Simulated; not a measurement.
# K3IO: what changed settings do

All trials start from this input:

```yaml
crystal:
  lattice:
    - [5.29423015, 0.0, 0.0]
    - [0.0, 5.29423015, 0.0]
    - [0.0, 0.0, 5.29423015]
  atoms:
    - { symbol: K, position: [0.5, 0.0, 0.0] }
    - { symbol: K, position: [0.0, 0.0, 0.5] }
    - { symbol: K, position: [0.0, 0.5, 0.0] }
    - { symbol: I, position: [0.5, 0.5, 0.5] }
    - { symbol: O, position: [0.0, 0.0, 0.0] }
basis:
  ecutwfc: 420
kpoints:
  mp_grid: { grid: [4, 4, 4] }
hamiltonian:
  xc: pbe
scf:
  occupations: { method: gaussian, width: 0.1 }
output:
  forces: true
  stress: true
  eigenvalues: true
```

Command:

```bash
dft run input.yaml --threads 1 --pin off --max-ram 1331MiB --backend cpu --events-out ev --progress --plain --runs-dir out
```

The run converges in 7 SCF iterations on 10 irreducible k-points: pressure 0.94 GPa, gap on the sampled k-points 1.13 eV.

The inputs are trials, many of them unsound on purpose. Their numbers show the effect of the settings and aren't properties of the material. Each trial's input is given as a difference from the reference's; energies are extrapolated to zero smearing where there is one, and pressure is positive in compression.

Problem. Trial 1:

```diff
 basis:
+  precision: f64
 kpoints:
-  mp_grid: { grid: [4, 4, 4] }
+  mp_grid: { grid: [1, 1, 1], shift: [0, 0, 0.5] }
 scf:
-  occupations: { method: gaussian, width: 0.1 }
+  occupations: { method: fixed }
 output:
+  optics: { e_range: [0, 10], sigma: 0.2 }
```

What does the program give?

Solution. The run converges in 11 SCF iterations on 1 irreducible k-point: energy 144 meV per atom above the reference, pressure 2.29 GPa, gap on the sampled k-points 2.53 eV.

Problem. Trial 2:

```diff
 basis:
-  ecutwfc: 420
+  ecutwfc: 190
 kpoints:
-  mp_grid: { grid: [4, 4, 4] }
+  mp_grid: { grid: [2, 2, 2] }
 hamiltonian:
-  xc: pbe
+  xc: pbesol
 scf:
-  occupations: { method: gaussian, width: 0.1 }
+  occupations: { method: fermi_dirac, width: "1000 K" }
 output:
+  populations: true
```

What does the program give?

Solution. The run converges in 8 SCF iterations on 4 irreducible k-points: pressure -0.94 GPa (unreliable at so low a cutoff). It warns that the cutoff lies under the recommended one, 420 eV for these potentials.

Problem. Trial 3:

```diff
 basis:
-  ecutwfc: 420
+  ecutrho_ratio: 6
 kpoints:
-  mp_grid: { grid: [4, 4, 4] }
+  mp_grid: { grid: [2, 2, 2] }
 hamiltonian:
-  xc: pbe
+  xc: blyp
+  dispersion: d4
 scf:
-  occupations: { method: gaussian, width: 0.1 }
+  occupations: { method: methfessel_paxton }
+  max_iter: 30
+  convergence: { dr2_threshold: "1e-8 eV" }
 output:
+  populations: true
```

What happens?

Solution. The run converges in 8 SCF iterations on 4 irreducible k-points: pressure 0.86 GPa, gap on the sampled k-points 1.14 eV. It warns that the SCF threshold is loose for the stress.

Wall times with 5 atoms in the input: PBEsol single point, 1.6 s; BLYP+D4 single point, 4.7 s; PBE single point (2 runs), 5.8 to 17 s each. They ran on one thread (processor not recorded). Each time covers all that its run computed. The program was a development build.
